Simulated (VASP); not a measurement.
**Sb2Au under changes of volume**

One of the cells (25.064 Å³/atom); the others are scaled copies at fixed shape and fractional positions:

```
Au Sb
1.0
     0.00000    3.35004    3.35004
     3.35004    0.00000    3.35004
     3.35004    3.35004    0.00000
Au Sb
1 2
Cartesian
  0.0000 0.0000 0.0000
  5.0251 5.0251 5.0251
  1.6750 1.6750 1.6750
```

- Program: VASP 6.6.1
- Functional: PBE
- Potentials or basis: VASP PAW PBE potentials, release 64 (Au, Sb)
- Cutoff: 520 eV
- k mesh: 7 × 7 × 7
- Occupations: fermi-dirac, width 0.05 eV
- Spin: no spin polarisation

```tsv
volume (Å³/atom)	energy over the lowest point (meV/atom)	pressure (GPa)
23.099	173.75	17.2
23.590	125.61	14.2
24.082	86.27	11.5
25.064	?	?
25.556	12.38	4.9
26.047	0.00	3.2
```

Q: What does the run at 25.064 Å³/atom give?

A: Energy over the lowest point 30.43 meV/atom; pressure 6.9 GPa.

Worked out: A Birch-Murnaghan fit of order 3 (a polynomial in V^(-2/3)) to the other rows has no minimum within the range. It gives 30.47 meV/atom at 25.064 Å³/atom, against the run's 30.43, and -dE/dV = 6.9 GPa, against 6.9.

Energies are extrapolated to zero smearing.

Time and hardware: 6 timed runs behind this (PBE equation of state; inputs of 3 atoms) took 23 to 28 s of wall time each (median 25 s), on one MPI rank of Intel Xeon Platinum 8488C (Sapphire Rapids). Launch command: `mpirun -np 1 vasp_std > vasp.out`. The hosts were shared with other jobs.
